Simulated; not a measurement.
Crystal: CaHI.

```xyz
6
Lattice="4.0710 0.0000 0.0000 0.0000 4.0710 0.0000 0.0000 0.0000 8.9410" Properties=species:S:1:pos:R:3 pbc="T T T"
I     2.0355    0.0000    2.9058
I     0.0000    2.0355    6.0352
Ca    2.0355    0.0000    7.5104
Ca    0.0000    2.0355    1.4306
H     2.0355    2.0355    0.0000
H     0.0000    0.0000    0.0000
```

```yaml
Program: an electronic-structure code
Task: relaxation of cell and atoms
Functional: r2SCAN
Potentials_or_basis: built-in PAW
Cutoff: "500 eV (not typed: the program's choice for these potentials)"
k_mesh: 7 × 7 × 3
Occupations: fermi-dirac, width 0.05 eV
Spin: no spin polarisation
```

At the start: volume 24.70 Å³/atom.

Where does the relaxation end?

It ends after 7 steps and the volume is 24.46 Å³/atom (-0.9 %); space group P4/nmm (No. 129, to 0.05 Å).

The path:
```csv
step,energy change (eV),largest force (eV/Å),volume (Å³)
1,0.0000,0.9219,148.18
2,-0.1969,0.2504,143.87
3,-0.2178,0.0257,147.32
4,-0.2198,0.0126,146.63
5,-0.2205,0.0043,146.42
6,-0.2205,0.0016,146.79
7,-0.2203,0.0016,146.79
```

Final structure:
```
I Ca H
1.0
     4.01813    0.00000    0.00000
     0.00000    4.01813    0.00000
     0.00000    0.00000    9.09168
I Ca H
2 2 2
Direct
  0.50000 0.00000 0.30858
  0.00000 0.50000 0.69142
  0.50000 0.00000 0.86602
  0.00000 0.50000 0.13398
  0.50000 0.50000 0.00000
  0.00000 0.00000 0.00000
```

Caveat: the plane-wave basis is chosen anew once the cell has moved, so the energies of steps on either side of that aren't comparable; the PAW data sets come from PBE, with cores solved anew for the run's functional, which leaves a small shift of forces and pressure.

Time and hardware: the r2SCAN cell relaxation behind this (6 atoms in its input) took 76 s on 2 threads of AMD EPYC 7R43 (Zen 3), with a peak memory of 0.76 GiB. Launch command: `dft run input.yaml --threads 2 --pin off --max-ram 5632MiB --backend cpu --events-out ev --progress --plain --runs-dir out`. The host was shared, and the program was a development build.
